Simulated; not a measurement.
# Sn2Pt (Fm-3m): a series of runs

One crystal, Sn2Pt, is run at these levels: PBE; tasks: single point.

Everything below comes from runs of the program. Logs are shortened: lines on timing, memory, paths and dates and some standing lists are left out, and cuts for length are marked.

### 1 The structure

The structure is cubic, space group Fm-3m (No. 225). Conventional cell: a = 6.425 Å, b = 6.425 Å, c = 6.425 Å, α = 90.00°, β = 90.00°, γ = 90.00°. Pt (site symmetry m-3m) is surrounded by 8 Sn at 2.78 Å. Sn (site symmetry -43m) is surrounded by 4 Pt at 2.78 Å.

### 2 Single point, PBE

Input file input.yaml:

```yaml
crystal:
  lattice:
    - [0.0, 3.2125, 3.2125]
    - [3.2125, 0.0, 3.2125]
    - [3.2125, 3.2125, 0.0]
  atoms:
    - { symbol: Pt, position: [0.0, 0.0, 0.0] }
    - { symbol: Sn, position: [0.75, 0.75, 0.75] }
    - { symbol: Sn, position: [0.25, 0.25, 0.25] }
hamiltonian:
  xc: pbe
  pseudopotentials: { kind: paw }
kpoints:
  mp_grid: { grid: [7, 7, 7] }
scf:
  occupations: { method: gaussian, width: 0.013 }
output:
  forces: true
  stress: true
  eigenvalues: true
```

Potentials or basis: built-in PAW.

Run with:

```sh
dft run input.yaml --threads 2 --pin off --max-ram 5632MiB --backend cpu --events-out ev --progress --plain --runs-dir out
```

The program printed:

```text
Warning: RAYON_NUM_THREADS=2 ignored (pool sized by the plan → 2); use --threads N
Engine: dft, x86_64-unknown-linux-gnu
Pseudopotentials: kind: paw
Pseudopotential: Pt, paw, valence charge 18, recommended cutoff 420 eV (normal), Pt.paw
Pseudopotential: Sn, paw, valence charge 14, recommended cutoff 420 eV (normal), Sn.paw
Functional definition: PBE
  parameter kappa = 0.804
  parameter beta = 0.06672455060314922
  exchange = pbe_x(kappa = kappa, mu = beta*pi^2/3)
  correlation = pbe_c(beta = beta)
Crystal: 3 atoms, lattice volume = 66.307 Å³
Basis set: ecut = 420 eV, 1291 PW (Γ), exchange–correlation on 64×64×64 points (8 copies of the dense FFT grid, shifted against one another)
Bands: 28, of which v1, the nominal top of the filled ones, is band 23 counted from 1 (22 counted from 0)
Symmetry: 48 space group operations
Space group: Fm-3m (ITA 225), of the structure as read, at distance tolerance 4.0e-5 Å
k-points: 20 of 343
Non-local potential: Pt, projectors of the file, l = 0: 3, l = 1: 2, l = 2: 2, l = 3: 1
Non-local potential: Sn, projectors of the file, l = 0: 2, l = 1: 2, l = 2: 2, l = 3: 2
PAW form: soft (Blöchl's): semilocal exchange-correlation on the pseudo side does not see the compensation charge
PAW one-centre angular grid: Pt, 590 points (default); XC on 64 Gauss nodes
PAW one-centre angular grid: Sn, 590 points (default); XC on 64 Gauss nodes
Initial density: superposition of atomic densities (neutral atoms: chi_scale 0, normalization atom), corrected by the library's trained network
Initial wavefunctions: pseudopotential atomic-orbital guess
Functional: x = pbe(κ = 0.804, μ = 0.2195149727645171), c = pbe(β = 0.06672455060314922)
SCF iter   1: F=—  HF=-24572.682141 eV  |F-HF|=—  |Δ(HF+E_count)|=         —  Δρ=4.07e-3  dr2=2.10e-2  ethr=1.77e-3  ⟨swp⟩=6.8  Hψ=2443  notcnv=0
preconditioner: auto → LDOS  [insulator: Δε(μ)=0.109 eV  Ē_g=17.192 eV  σ=0.013 eV  W_gap=0.75  n_scr=14 (ndim 8)  ℏωp=28.1 eV  f_vac=0.043  D(μ)=1.61/eV (n_scr^D=14)  ε∞_Penn≈3.7  β→1.0]
SCF iter   2: F=—  HF=-24572.680611 eV  |F-HF|=—  |Δ(HF+E_count)|=   1.53e-3  Δρ=4.13e-3  dr2=1.27e-2  ethr=4.57e-5  ⟨swp⟩=2.2  Hψ=976  notcnv=0  defer=18
SCF iter   3: F=—  HF=-24572.678044 eV  |F-HF|=—  |Δ(HF+E_count)|=   2.57e-3  Δρ=4.71e-4  dr2=1.21e-4  ethr=2.77e-5  ⟨swp⟩=2.0  Hψ=761  notcnv=0  defer=18
SCF iter   4: F=—  HF=-24572.678050 eV  |F-HF|=—  |Δ(HF+E_count)|=   5.80e-6  Δρ=7.52e-5  dr2=3.91e-6  ethr=2.63e-7  ⟨swp⟩=2.0  Hψ=717  notcnv=0  defer=18
SCF iter   5: F=—  HF=-24572.678050 eV  |F-HF|=—  |Δ(HF+E_count)|=   3.22e-7  Δρ=2.03e-5  dr2=1.90e-7  ethr=8.49e-9  ⟨swp⟩=2.0  Hψ=919  notcnv=0  defer=18
SCF iter   6: F=-24572.678050 eV  HF=-24572.678050 eV  |F-HF|=3.74e-9  |Δ(HF+E_count)|=   5.42e-8  Δρ=4.15e-6  dr2=8.54e-9  ethr=2.17e-10  ⟨swp⟩=7.7  Hψ=2502  notcnv=0
SCF 1 converged in 6 iterations: F = -24572.678050 eV  dr2 = 8.54e-9
SCF converged after 6 iterations
Free energy (F): -24572.678050 eV
Harris-Foulkes:  -24572.678050 eV  (|F-HF|=3.74e-9)
Internal energy: -24572.677914 eV  (E = F + TS)
E sigma→0 (E₀):  -24572.677982 eV
Entropy (-TS):   -0.000136 eV (-0.045 meV/atom)
Fermi energy:    14.755657 eV
--- Per-component energies (eV) ---
  E_band       = -363.651153
  E_kinetic    = 1016.286670
  E_local      = -3791.598984  (includes V_loc(G=0)·N_el)
  E_nonlocal   = 135.270856
  E_hartree    = 1889.717903
  E_xc         = -1028.516931
  E_vxc        = -497.473309  (∫ρ·V_xc dr)
  E_paw        = -17730.666788  (= ΣΔE_a)
  E_vpaw       = -1005.577717  (= ΣTr[D̂ρ^β])
  E_aug_tail   = 0.000198  (compensation charges beyond the density's cutoff)
  E_ewald      = -5063.170839
  E_smearing   = -0.000136  (= −TS)
  E_closure    = -0.000000  (closes the sum)
  Σ components = -24572.678050   (vs F -24572.678050, Δ=0.00e0)
--- Forces (eV/Å), atoms counted from 1 ---
  atom   1  Pt    -0.00000000     0.00000000    -0.00000000
  atom   2  Sn    -0.00000000    -0.00000000    -0.00000000
  atom   3  Sn    -0.00000000     0.00000000     0.00000000
  max |Σ_I F_I| component: 5.55e-17 eV/Å
--- Stress (GPa, compression-positive) ---
        6.466081      -0.000000      -0.000000
       -0.000000       6.466081       0.000000
       -0.000000       0.000000       6.466081
  P = ⅓ Tr σ = 6.4661 GPa (64.661 kbar)
--- Band table (eV; the first three rows and the last of 20) ---
  k-point 0: bands = ["-84.3090", "-38.5548", "-38.5548", "-38.5548", "-7.3099", "-7.3099", "-7.2073", "-7.2073", "-7.2073", "-7.0638", "-7.0638", "-7.0638", "-6.9464", "-6.9464", "2.8175", "9.3215", "9.3215", "9.3215", "10.9953", "10.9953", "11.7774", "17.0704", "17.0704", "17.0704", "17.3878", "17.3878", "17.3878", "18.6520"]
  k-point 1: bands = ["-84.3090", "-38.5549", "-38.5548", "-38.5548", "-7.2922", "-7.2922", "-7.2045", "-7.1999", "-7.1999", "-7.0704", "-7.0704", "-7.0684", "-6.9650", "-6.9650", "3.0594", "8.6698", "9.4248", "9.4248", "10.9440", "10.9440", "12.4111", "14.7619", "16.0584", "16.0584", "17.5220", "17.7476", "17.7477", "18.6820"]
  k-point 2: bands = ["-84.3090", "-38.5552", "-38.5548", "-38.5548", "-7.2426", "-7.2426", "-7.1911", "-7.1792", "-7.1792", "-7.0892", "-7.0892", "-7.0862", "-7.0165", "-7.0165", "3.7579", "7.5637", "9.6482", "9.6482", "10.9003", "10.9003", "11.8718", "14.2896", "14.9102", "14.9102", "16.6712", "17.5880", "17.5880", "19.5721"]
  k-point 19: bands = ["-84.3090", "-38.5552", "-38.5551", "-38.5549", "-7.2283", "-7.2181", "-7.1944", "-7.1676", "-7.1335", "-7.1269", "-7.1048", "-7.0848", "-7.0476", "-7.0286", "6.3127", "6.4063", "8.5380", "9.3929", "10.5758", "10.7692", "11.0609", "11.3520", "12.5064", "15.9937", "17.5742", "18.9182", "20.2800", "20.6111"]
```

Wall time 0.48 s (2 threads of AMD EPYC 9R45 (Zen 5), shared host); peak memory 0.38 GiB.

Results:

| Property | Result |
| --- | --- |
| Free energy | -24572.6780 eV |
| Pressure | 6.5 GPa |
| Band gap on the k mesh | none (metal or under the smearing width) |

The run has no spin-orbit coupling, so splittings on Pt are missing.

### 3 Single point, PBE

Edit input.yaml of step 2 so:

```diff
@@ -15,3 +15,3 @@
 scf:
-  occupations: { method: gaussian, width: 0.013 }
+  occupations: { method: gaussian, width: 0.014 }
 output:
```

Potentials or basis: built-in PAW.

Run with:

```sh
dft run input.yaml --threads 2 --pin off --max-ram 5632MiB --backend cpu --events-out ev --progress --plain --runs-dir out
```

The program printed:

```text
Warning: RAYON_NUM_THREADS=2 ignored (pool sized by the plan → 2); use --threads N
[... 9 set-up lines as earlier in the session ...]
Crystal: 3 atoms, lattice volume = 66.307 Å³
Basis set: ecut = 420 eV, 1291 PW (Γ), exchange–correlation on 64×64×64 points (8 copies of the dense FFT grid, shifted against one another)
Bands: 28, of which v1, the nominal top of the filled ones, is band 23 counted from 1 (22 counted from 0)
[... 2 set-up lines as earlier in the session ...]
k-points: 20 of 343
[... 8 set-up lines as earlier in the session ...]
SCF iter   1: F=—  HF=-24572.682152 eV  |F-HF|=—  |Δ(HF+E_count)|=         —  Δρ=4.07e-3  dr2=2.10e-2  ethr=1.77e-3  ⟨swp⟩=6.8  Hψ=2443  notcnv=0
preconditioner: auto → LDOS  [insulator: Δε(μ)=0.109 eV  Ē_g=17.192 eV  σ=0.014 eV  W_gap=0.75  n_scr=14 (ndim 8)  ℏωp=28.1 eV  f_vac=0.043  D(μ)=1.50/eV (n_scr^D=14)  ε∞_Penn≈3.7  β→1.0]
SCF iter   2: F=—  HF=-24572.680999 eV  |F-HF|=—  |Δ(HF+E_count)|=   1.15e-3  Δρ=4.34e-3  dr2=1.46e-2  ethr=4.57e-5  ⟨swp⟩=2.2  Hψ=978  notcnv=0  defer=17
SCF iter   3: F=—  HF=-24572.678048 eV  |F-HF|=—  |Δ(HF+E_count)|=   2.95e-3  Δρ=4.93e-4  dr2=9.56e-5  ethr=3.17e-5  ⟨swp⟩=2.0  Hψ=758  notcnv=0  defer=17
SCF iter   4: F=—  HF=-24572.678060 eV  |F-HF|=—  |Δ(HF+E_count)|=   1.22e-5  Δρ=6.84e-5  dr2=2.87e-6  ethr=2.08e-7  ⟨swp⟩=2.0  Hψ=982  notcnv=0  defer=17
SCF iter   5: F=—  HF=-24572.678060 eV  |F-HF|=—  |Δ(HF+E_count)|=   1.32e-8  Δρ=2.09e-5  dr2=2.14e-7  ethr=6.25e-9  ⟨swp⟩=2.0  Hψ=920  notcnv=0  defer=17
SCF iter   6: F=-24572.678060 eV  HF=-24572.678060 eV  |F-HF|=1.78e-9  |Δ(HF+E_count)|=   7.71e-8  Δρ=4.38e-6  dr2=9.29e-9  ethr=2.17e-10  ⟨swp⟩=7.5  Hψ=2503  notcnv=0
SCF 1 converged in 6 iterations: F = -24572.678060 eV  dr2 = 9.29e-9
SCF converged after 6 iterations
Free energy (F): -24572.678060 eV
Harris-Foulkes:  -24572.678060 eV  (|F-HF|=1.78e-9)
Internal energy: -24572.677914 eV  (E = F + TS)
E sigma→0 (E₀):  -24572.677987 eV
Entropy (-TS):   -0.000147 eV (-0.049 meV/atom)
Fermi energy:    14.755180 eV
--- Per-component energies (eV) ---
  E_band       = -363.651149
  E_kinetic    = 1016.286450
  E_local      = -3791.598166  (includes V_loc(G=0)·N_el)
  E_nonlocal   = 135.270617
  E_hartree    = 1889.717408
  E_xc         = -1028.516912
  E_vxc        = -497.473287  (∫ρ·V_xc dr)
  E_paw        = -17730.666670  (= ΣΔE_a)
  E_vpaw       = -1005.577649  (= ΣTr[D̂ρ^β])
  E_aug_tail   = 0.000198  (compensation charges beyond the density's cutoff)
  E_ewald      = -5063.170839
  E_smearing   = -0.000147  (= −TS)
  E_closure    = -0.000000  (closes the sum)
  Σ components = -24572.678060   (vs F -24572.678060, Δ=0.00e0)
--- Forces (eV/Å), atoms counted from 1 ---
  atom   1  Pt    -0.00000000     0.00000000    -0.00000000
  atom   2  Sn    -0.00000000     0.00000000    -0.00000000
  atom   3  Sn    -0.00000000    -0.00000000     0.00000000
  max |Σ_I F_I| component: 7.40e-17 eV/Å
--- Stress (GPa, compression-positive) ---
        6.466098      -0.000000       0.000000
       -0.000000       6.466098      -0.000000
        0.000000      -0.000000       6.466098
  P = ⅓ Tr σ = 6.4661 GPa (64.661 kbar)
--- Band table (eV; the first three rows and the last of 20) ---
  k-point 0: bands = ["-84.3090", "-38.5548", "-38.5548", "-38.5548", "-7.3099", "-7.3099", "-7.2073", "-7.2073", "-7.2073", "-7.0638", "-7.0638", "-7.0638", "-6.9464", "-6.9464", "2.8175", "9.3215", "9.3215", "9.3215", "10.9953", "10.9953", "11.7774", "17.0704", "17.0704", "17.0704", "17.3878", "17.3878", "17.3878", "18.6520"]
  k-point 1: bands = ["-84.3090", "-38.5549", "-38.5548", "-38.5548", "-7.2922", "-7.2922", "-7.2045", "-7.1999", "-7.1999", "-7.0704", "-7.0704", "-7.0684", "-6.9650", "-6.9650", "3.0594", "8.6698", "9.4248", "9.4248", "10.9440", "10.9440", "12.4111", "14.7619", "16.0584", "16.0584", "17.5220", "17.7477", "17.7477", "18.6820"]
  k-point 2: bands = ["-84.3090", "-38.5551", "-38.5548", "-38.5548", "-7.2426", "-7.2426", "-7.1911", "-7.1792", "-7.1792", "-7.0892", "-7.0892", "-7.0862", "-7.0166", "-7.0166", "3.7579", "7.5637", "9.6482", "9.6482", "10.9003", "10.9003", "11.8718", "14.2896", "14.9102", "14.9102", "16.6712", "17.5880", "17.5880", "19.5721"]
  k-point 19: bands = ["-84.3090", "-38.5552", "-38.5551", "-38.5549", "-7.2283", "-7.2182", "-7.1944", "-7.1676", "-7.1335", "-7.1269", "-7.1048", "-7.0848", "-7.0476", "-7.0286", "6.3127", "6.4063", "8.5380", "9.3929", "10.5758", "10.7692", "11.0609", "11.3520", "12.5064", "15.9937", "17.5742", "18.9182", "20.2800", "20.6111"]
```

Wall time 0.52 s (2 threads of AMD EPYC 9R45 (Zen 5), shared host); peak memory 0.38 GiB.

Results:

```yaml
Free_energy: -24572.6781 eV
Pressure: 6.5 GPa
Band_gap_on_the_k_mesh: none (metal or under the smearing width)
```

[end of part 1 of 2]
